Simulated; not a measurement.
LaHg3 under changes of volume

One of the cells (30.214 Å³/atom); the others are scaled copies at fixed shape and fractional positions:

```
Hg La
1.0
     4.04041    0.00000    0.00000
    -2.02021    3.49910    0.00000
     0.00000    0.00000    8.54834
Hg La
3 1
Direct
  0.33333 0.66667 0.23327
  0.33333 0.66667 0.76674
  0.00000 0.00000 0.00000
  0.00000 0.00000 0.50000
```

The cell comes from a database or a generator and needn't be the stable form of this composition.

```yaml
Program: an electronic-structure code
Functional: PBE
Potentials_or_basis: built-in PAW
Cutoff: "420 eV (not typed: the program's choice for these potentials)"
k_mesh: 8 × 8 × 3
Occupations: fermi-dirac, width 0.05 eV
Spin: no spin polarisation
```

```csv
volume (Å³/atom),energy over the lowest point (meV/atom),pressure (GPa),largest force (eV/Å)
28.401,11.73,2.5,0.116
29.005,4.39,1.5,0.078
29.609,0.62,0.6,0.041
30.214,0.00,-0.2,0.006
30.818,?,?,?
31.422,6.68,-1.5,0.059
32.027,13.36,-2.0,0.089
```

What does the run at 30.818 Å³/atom give?

Energy over the lowest point 2.13 meV/atom; pressure -0.9 GPa; largest force 0.027 eV/Å.

Worked out: A Birch-Murnaghan fit of order 3 (a polynomial in V^(-2/3)) to the other rows has its minimum at 30.04 Å³/atom with B0 = V·E''(V) = 38 GPa and B' = 5.5 at fixed shape and positions, which overstates the stiffness. It gives 2.13 meV/atom at 30.818 Å³/atom, against the run's 2.13, and -dE/dV = -0.9 GPa, against -0.9.

Energies are extrapolated to zero smearing.

Time and hardware: 7 timed runs behind this (PBE single point; inputs of 4 atoms) needed 7 to 12 s of wall time each (median 8.2 s), on 2 threads of Intel Xeon at 2.5 GHz (Skylake/Cascade Lake). Launch command: `dft run input.yaml --threads 2 --pin off --max-ram 5120MiB --backend cpu --events-out ev --progress --plain --runs-dir out`. The hosts were shared with other jobs. The program was a development build.
